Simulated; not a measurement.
## 17O fingerprints of the forms of Ba₄Ta₂O₉

Method: Kohn–Sham DFT, PBE, plane waves and PAW, scalar-relativistic, 420 eV cutoff. Q(17O) = -25.58 mb, I = 5/2. The cells come from the COD and the Materials Project (computed, not necessarily observed phases), with the atoms as given or relaxed (PBE, cell held). Spin–orbit coupling is left out, which moves gradients at and beside heavy atoms (Ba, Ta) by some per cent and at some sites by far more.

(1) Rank the structures by their largest 17O |C_Q|, smallest first.
A. P6_3/m, 30 atoms in the cell run; O sites: (1) 2 Ta at 2.16 Å, angle 87°; also 3 Ba at 2.73–2.83 Å. (2) 1 Ta at 1.91 Å; also 3 Ba at 2.62–3.08 Å.
B. P-3c1, 30 atoms in the cell run; O sites: (1) 2 Ta at 2.14 Å, 2 Ba at 2.56 Å. (2) 1 Ta at 1.95 Å; also 3 Ba at 2.66–2.97 Å.

Results:

(1) A (1.86 MHz), B (2.30 MHz).

Time and hardware: of two timed runs behind this, the shorter took 65 s of wall time and the longer 4.7 min, on one thread of Arm Neoverse V2 or Intel Xeon Platinum 8259CL (Skylake/Cascade Lake). Shared hosts; development build.
